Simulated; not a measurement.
Space group P4/mmm (No. 123). a = 4.153 Å, b = 4.153 Å, c = 5.654 Å, α = 90.00°, β = 90.00°, γ = 90.00°
```csv
atom,site,symmetry,x,y,z
Na,1a,4/mmm,0.0000,0.0000,0.0000
Sb,1d,4/mmm,0.5000,0.5000,0.5000
Se,1b,4/mmm,0.0000,0.0000,0.5000
Se,1c,4/mmm,0.5000,0.5000,0.0000
```

Equation of state of this NaSbSe2 structure (not necessarily the ground state), with shape and atoms relaxed at each volume where symmetry leaves them free. It has no gap at any of these volumes. Computed with DFT r2SCAN, scalar-relativistic, plane waves, PAW.

Cutoff 500 eV; k points 10×10×8 on the computed 4-atom cell (Γ-centred); Gaussian smearing, width 0.10 eV; no spin polarisation.

| V (Å³/atom) | E − E(largest V) (meV/atom) | P (GPa) |
| --- | --- | --- |
| 22.919 | 3.31 | 3.83 |
| 23.651 | -9.32 | 1.75 |
| 24.382 | -13.21 | 0.00 |
| 25.114 | -9.72 | -1.48 |
| 25.845 | 0.00 | -2.74 |

Question: Fit a third-order Birch–Murnaghan equation to E(V).

Answer: V0 = 24.38 Å³/atom, B0 = 54 GPa, B0' = 4.6.

Spin-orbit coupling is left out, which matters for the bands of heavy elements.

Cost: 5 runs of about 11 core-minutes in all, on Arm Neoverse V2 (shared hosts).